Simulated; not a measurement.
# Two runs on Au

The geometry is COD entry 9013036, unchecked; take it as a test cell. It was measured hot, at 574 K. The listed cell was then made from it by scaling, straining or moving an atom.

First run: DFT, PBE, PAW with the program's default frozen-core files, scalar-relativistic.

Command: `dft run input.yaml --threads 1 --pin off --max-ram 2048MiB --backend cpu --events-out ev --progress --plain --runs-dir out` The run took 2.9 s on 1 thread of Arm Neoverse V2, with other jobs on the host, peak memory 0.34 GiB.

```yaml
crystal:
  lattice:
    - [0.0, 2.004098596, 2.004098596]
    - [2.004098596, 0.0, 2.004098596]
    - [2.004098596, 2.004098596, 0.0]
  atoms:
    - { symbol: Au, position: [0.0, 0.0, 0.0] }
kpoints:
  mp_grid: { grid: [14, 14, 14] }
scf:
  occupations: { method: fermi_dirac, width: 0.08 }
hamiltonian:
  xc: pbe
  pseudopotentials: { kind: paw }
output:
  forces: true
  stress: true
  eigenvalues: true
  efg: { contact_densities: true }
  write_density: true
  write_potential: true
  elf: true
  volumetric_format: npy
```

Result: converged; pressure 21.3 GPa; 6 SCF iterations.

No spin–orbit coupling, which matters for the heavy atoms here.

The input is then changed:

```diff
@@ -10,7 +10,9 @@
 scf:
   occupations: { method: fermi_dirac, width: 0.08 }
+  convergence: { dr2_threshold: 0.0001 }
 hamiltonian:
   xc: pbe
   pseudopotentials: { kind: paw }
+  hubbard: { sites: [{ species: Au, l: d, u_eff: 3.0 }], double_counting: fll }
 output:
   forces: true
```

Question: What does the second run give?

Answer: It converged; pressure 23.1 GPa; 5 SCF iterations.
